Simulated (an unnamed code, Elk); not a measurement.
# ScH2: eigenvalues along the path

```yaml
crystal:
  lattice:
    - [0.00000, 2.39158, 2.39158]
    - [2.39158, 0.00000, 2.39158]
    - [2.39158, 2.39158, 0.00000]
  atoms:
    - { symbol: Sc, position: [0.00000, 0.00000, 0.00000] }
    - { symbol: H, position: [0.25000, 0.25000, 0.25000] }
    - { symbol: H, position: [0.75000, 0.75000, 0.75000] }
```

Atom numbers follow the list: Sc1, H2, H3.

The cell is COD entry 9009038, as deposited and not checked against the literature; nothing was relaxed.

Spin polarisation is left out, and whether a magnetic state lies lower isn't shown here.

Level of theory: DFT, TB-mBJ exchange potential with LDA correlation, all-electron APW+lo, Dirac cores, scalar-relativistic bands in Elk 11.2.3 with local patches.

The runs use a Γ-centred 10×10×10 k mesh, Fermi–Dirac smearing of 0.0136 eV, R·Kmax = 8 on the mean sphere radius, lmax = 10, no spin polarisation; the unnamed code's LAPW agrees with Elk's plain run of this crystal in finding no gap (where the two part, Elk's levels and gaps are left out).

Path points, in fractions of the reciprocal vectors: Γ (0.000, 0.000, 0.000), X (0.500, 0.000, 0.500), U (0.625, 0.250, 0.625), K (0.375, 0.375, 0.750), L (0.500, 0.500, 0.500), W (0.500, 0.250, 0.750). Levels in eV from the Fermi level; bands 5 to 14, counted from the lowest band of the run. The gap is zero.

```
# k(1/Å) point b5 b6 b7 b8 b9 b10 b11 b12 b13 b14
0.000 Γ -9.21 -0.92 0.75 0.75 0.75 2.31 2.31 11.78 14.56 14.56
0.263 - -8.94 -2.05 0.88 0.88 2.06 2.07 2.38 10.57 13.68 13.68
0.525 - -8.17 -3.44 1.28 1.28 1.30 2.56 3.94 9.24 11.73 11.73
0.788 - -7.03 -4.50 0.14 1.93 1.93 2.79 5.57 8.25 9.67 9.67
1.051 - -5.78 -5.15 -1.08 2.71 2.71 2.99 6.63 7.33 7.97 7.97
1.314 X -5.37 -5.09 -1.73 3.07 3.15 3.15 6.91 6.99 7.21 7.21
1.468 - -5.37 -5.10 -1.65 2.94 3.11 3.24 6.08 6.89 7.45 7.89
1.623 - -5.37 -5.12 -1.42 2.62 3.00 3.53 5.11 6.82 8.10 8.31
1.778 U -5.45 -5.13 -1.09 2.26 2.81 3.95 4.37 6.73 8.42 9.00
1.979 - -5.47 -5.16 -0.88 1.97 2.83 3.98 4.38 6.64 7.80 10.40
2.180 - -5.46 -5.20 -0.73 1.76 2.88 3.95 4.46 6.55 7.54 11.84
2.381 - -5.47 -5.16 -0.88 1.97 2.83 3.98 4.38 6.64 7.80 10.40
2.582 K -5.45 -5.13 -1.09 2.26 2.81 3.95 4.37 6.73 8.42 9.00
2.861 - -5.97 -4.98 -0.37 1.78 2.34 3.74 4.83 6.89 8.34 11.00
3.140 - -6.98 -4.48 0.36 1.64 1.78 3.20 5.15 8.00 8.74 11.74
3.418 - -8.09 -3.52 0.89 1.25 1.82 2.55 4.08 8.86 11.22 12.23
3.697 - -8.91 -2.13 0.87 0.88 2.15 2.18 2.32 10.39 13.69 13.99
3.976 Γ -9.21 -0.92 0.75 0.75 0.75 2.31 2.31 11.78 14.56 14.56
4.203 - -9.01 -1.85 0.83 0.83 1.82 2.26 2.26 10.70 14.11 14.56
4.431 - -8.45 -3.05 0.99 0.99 2.22 2.22 3.38 9.11 12.28 14.41
4.658 - -7.66 -4.00 1.00 1.00 2.45 2.45 4.54 7.66 10.97 13.72
4.886 - -6.88 -4.64 0.89 0.89 2.83 2.83 4.98 6.44 10.79 12.83
5.113 L -6.52 -4.90 0.84 0.84 3.02 3.02 5.03 5.95 10.94 12.45
5.346 - -6.36 -4.95 0.48 1.00 2.97 3.13 4.96 6.50 9.45 11.88
5.578 - -5.93 -5.08 -0.20 1.42 2.84 3.48 4.76 7.41 7.72 11.32
5.810 - -5.46 -5.20 -0.73 1.76 2.88 3.95 4.46 6.55 7.54 11.84
6.042 W -5.25 -5.25 -0.92 1.76 3.15 4.20 4.20 6.14 7.35 12.45
6.261 - -5.32 -5.17 -1.18 2.15 3.15 3.63 4.97 6.25 7.35 10.32
6.480 - -5.36 -5.11 -1.58 2.80 3.15 3.27 5.92 6.58 7.32 8.55
6.699 X -5.37 -5.09 -1.73 3.07 3.15 3.15 6.91 6.99 7.21 7.21
```

Wall time of the runs with 3 atoms in the input: unnamed code, 7 s. They ran on one thread (processor not recorded). The unnamed code was a development build.
